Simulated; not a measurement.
## Pb: stiffness from a series of strains

```yaml
crystal:
  lattice:
    - [0.00000, 3.43900, 3.43900]
    - [3.43900, 0.00000, 3.43900]
    - [3.43900, 3.43900, 0.00000]
  atoms:
    - { symbol: Pb, position: [0.00000, 0.00000, 0.00000] }
    - { symbol: Pb, position: [0.25000, 0.25000, 0.25000] }
```

Atom numbers follow the list: Pb1, Pb2.

The cell is the one relaxed in the Materials Project (mp-1247117), not relaxed further here; entries there can be hypothetical.

No spin–orbit coupling, which matters for the heavy atoms here.

These are results of DFT, PBE, all-electron LAPW, scalar-relativistic, not measurements.

Numerical set-up: a Γ-centred 8×8×8 k mesh, Fermi–Dirac smearing of 0.05 eV, basis error target 0.25 meV/atom, no spin polarisation.

The strain is applied along the Cartesian axes of the cell as listed (the other components stay zero). Fractional coordinates are held (clamped ions).

σ is the change of stress from the unstrained cell, whose pressure is 2.37 GPa (positive in compression); in σ tension is positive, so slopes are stress–strain coefficients at that pressure. In a metal the k mesh adds noise.

Only quantities that a quadratic follows smoothly over the whole series are listed; rougher ones are left out.

| εzz | σzz (GPa) | σxx (GPa) |
| --- | --- | --- |
| -0.0300 | -1.33 | -1.09 |
| -0.0200 | -0.87 | -0.71 |
| -0.0100 | -0.42 | -0.35 |
| 0.0000 | 0.00 | 0.00 |
| 0.0200 | 0.80 | 0.64 |
| 0.0300 | 1.19 | 0.93 |

Problem. Fit the series and read off the stiffness at zero strain.

Solution. Least-squares fits y = p0 + p1 x + p2 x² to the rows give σzz (GPa): p1 = 41.9, p2 = -80; σxx (GPa): p1 = 33.7, p2 = -87. So C11 = 42 GPa and C12 = 34 GPa, which gives B = (C11 + 2 C12)/3 = 37 GPa.

Problem. One run, at εzz = 0.0100, is withheld. Predict its row.

Solution. The fits give 0.41, 0.33; the run gave 0.40, 0.33.

Run times: 7 timed runs behind this (inputs of 2 atoms) needed 22 to 49 s of wall time each (median 22 s), on one thread of Arm Neoverse V1 or Intel Xeon 6975P-C (Granite Rapids). Launch command: `dft run input.yaml --threads 1 --pin off --max-ram 3072MiB --backend cpu --events-out ev --progress --plain --runs-dir out`. The hosts were shared, and the program was a development build.
